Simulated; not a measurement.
**BaBrF: the band gap up the ladder of functionals**

An exercise on one series of results from a longer session: the logs are not shown, and one member is left open.

Program: an electronic-structure code. PAW datasets, plane waves. The values are computed, spin-unpolarised, and not measurements.

### The cell

The cell was relaxed beforehand with r2SCAN.

The symmetry is P4/nmm (No. 129, tetragonal); a = 4.523 Å, c = 7.478 Å in the conventional setting, 25.50 Å³ an atom. Ba has 4 F at 2.67 Å and 5 Br at 3.41–3.44 Å; Br has 5 Ba at 3.41–3.44 Å and 4 F at 3.45 Å and 4 Br at 3.91 Å; F has 4 Ba at 2.67 Å and 4 Br at 3.45 Å.

The structure in full:

```
CELL_PARAMETERS angstrom
4.52324 0.00000 0.00000
0.00000 4.52324 0.00000
0.00000 0.00000 7.47822
ATOMIC_POSITIONS crystal
Ba 0.50000 0.00000 0.19027
Ba 0.00000 0.50000 0.80973
Br 0.50000 0.00000 0.65074
Br 0.00000 0.50000 0.34926
F 0.00000 0.00000 0.00000
F 0.50000 0.50000 0.00000
```

The first run:

Input file input.yaml:

```yaml
crystal:
  lattice:
    - [4.5232366709, 0.0, 0.0]
    - [0.0, 4.5232366709, 0.0]
    - [0.0, 0.0, 7.4782213115]
  atoms:
    - { symbol: Ba, position: [0.5, 0.0, 0.1902706138] }
    - { symbol: Ba, position: [0.0, 0.5, 0.8097293862] }
    - { symbol: Br, position: [0.5, 0.0, 0.6507362941] }
    - { symbol: Br, position: [0.0, 0.5, 0.3492637059] }
    - { symbol: F, position: [0.0, 0.0, 0.0] }
    - { symbol: F, position: [0.5, 0.5, 0.0] }
kpoints:
  mp_grid: { grid: [6, 6, 4] }
  band_path:
    path:
      - [[0.0, 0.0, 0.0], [7.467604700878e-52, 0.5, 9.413402194577e-35], [0.5, 0.5, -3.495502793268e-34], [0.0, 0.0, 0.0], [6.33877591342e-51, 5.920009825128e-52, 0.5], [6.33877591342e-51, 0.5, 0.5], [0.5, 0.5, 0.5], [6.33877591342e-51, 5.920009825128e-52, 0.5]]
      - [[7.467604700878e-52, 0.5, 9.413402194577e-35], [6.33877591342e-51, 0.5, 0.5]]
      - [[0.5, 0.5, -3.495502793268e-34], [0.5, 0.5, 0.5]]
    npoints: 10
hamiltonian:
  xc: pbe
scf:
  occupations: { method: fermi_dirac, width: 0.02 }
  n_extra_bands: 5
output:
  forces: true
  stress: true
  eigenvalues: true
```

The run is started by

```sh
$ dft run input.yaml --threads 2 --pin off --max-ram 29491MiB --backend cpu --events-out ev --progress --plain --runs-dir out
```

Steps of the session up to this table: Band structure with PBE; r2SCAN at the same geometry; Single point with HSE06; PBE+SOC at the same geometry; PBE0 at the same geometry; Single point with LDA; DDH-PBE0 at the same geometry; Single point with Hartree-Fock.

One table of the session follows, with a row left open; its other results are not shown here.

```
       level  gap (eV)
         PBE      4.89
      r2SCAN      5.40
       HSE06         ?
     PBE+SOC      4.71
        PBE0      6.81
         LDA      4.65
    DDH-PBE0      7.26
Hartree-Fock     12.85
```

**Question.** Estimate the row for HSE06.

**Answer.** gap (eV): 6.09. In the column «gap (eV)» it lies between r2SCAN (5.40) and PBE0 (6.81).

Meshes: PBE 6×6×4, r2SCAN 6×6×4, HSE06 4×4×2, PBE+SOC 6×6×4, PBE0 4×4×2, LDA 6×6×4, DDH-PBE0 4×4×2, Hartree-Fock 4×4×2

PBE reaches 80 % of the HSE06 value, and r2SCAN 89 %. PBE0 lies 0.72 eV above HSE06, which differs from it by screening the long-range exchange.

To keep in mind: Warnings in the runs' records: stress exchange threshold loose, stress scf threshold loose.

Time and hardware: 8 timed runs behind this (inputs of 6 atoms) needed 4.1 to 42 s of wall time each (median 18 s), on 2 threads of AMD EPYC 7R13 (Zen 3), plus one NVIDIA H100 GPU for 5 of the runs. Among them: LDA single point, 4.1 s on 2 threads; PBE band structure, 7.2 s on 2 threads; r2SCAN single point, 9 s on 2 threads; HSE06 single point, 28 s on one NVIDIA H100 GPU, with 2 threads; PBE0 single point, 29 s on one NVIDIA H100 GPU, with 2 threads. The times give a sense of scale, and aren't a controlled comparison. The hosts were shared, and the program was a development build.
